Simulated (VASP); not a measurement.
A run of VASP 6.6.1 is set up as follows.

INCAR

```
ALGO = Normal
EDIFF = 1E-6
ENCUT = 300
GGA = PS
ICORELEVEL = 1
ISIF = 2
ISMEAR = 1
KPAR = 4
LASPH = True
LCHARG = False
LREAL = False
LWAVE = False
NELM = 60
PREC = Accurate
SIGMA = 0.1
```

KPOINTS

```
k-points
0
Gamma
  9 9 9
```

The input POSCAR:

```
TiSe2
1.0
   -5.3040000000      3.0622658280      6.0040000000
    5.3040000000     -3.0622658280      6.0040000000
    1.7680000000      3.0622658280     -6.0040000000
Ti Se
4 8
Direct
    0.0000000000      0.0000000000      0.0000000000
    0.5000000000      0.5000000000      0.0000000000
    0.5000000000      0.0000000000      0.5000000000
    0.0000000000      0.5000000000      0.5000000000
    0.4609333333      0.2942666666      0.5000000000
    0.9609333333      0.7942666666      0.5000000000
    0.9609333334      0.2942666666      0.0000000000
    0.4609333333      0.7942666667      0.0000000000
    0.5390666666      0.7057333334      0.5000000000
    0.0390666667      0.2057333333      0.5000000000
    0.0390666666      0.7057333334      0.0000000000
    0.5390666666      0.2057333334      0.0000000000
```

Potentials or basis: VASP PAW PBE potentials, release 64 (Ti_sv, Se).

Launch:

```console
$ cat potpaw_PBE.64/Ti_sv/POTCAR potpaw_PBE.64/Se/POTCAR > POTCAR
$ mpirun -np 4 vasp_std > vasp.out
```

Q: What does it give for the largest force?

A: 0.056 eV/Å.

Q: What does it give for the band gap on the k mesh?

A: None (metal or under the smearing width).

Core levels (eV, on the scale of the bands):
```
atom                                                               levels
1 Ti                                     1s -4859.3, 2s -527.8, 2p -435.1
2 Ti                                     1s -4859.3, 2s -527.8, 2p -435.1
3 Ti                                     1s -4859.3, 2s -527.8, 2p -435.1
4 Ti                                     1s -4859.3, 2s -527.8, 2p -435.1
5 Se  1s -12492.6, 2s -1596.1, 2p -1402.4, 3s -202.8, 3p -142.3, 3d -42.5
6 Se  1s -12492.6, 2s -1596.1, 2p -1402.4, 3s -202.8, 3p -142.3, 3d -42.5
```

Caveat: the PAW data sets were made with another functional, which shifts forces and pressure a little.

The VASP run behind this (12 atoms in its input) took 5.5 min of wall time on 4 MPI ranks of Intel Xeon 6975P-C (Granite Rapids). The host was shared, so the time is rough.
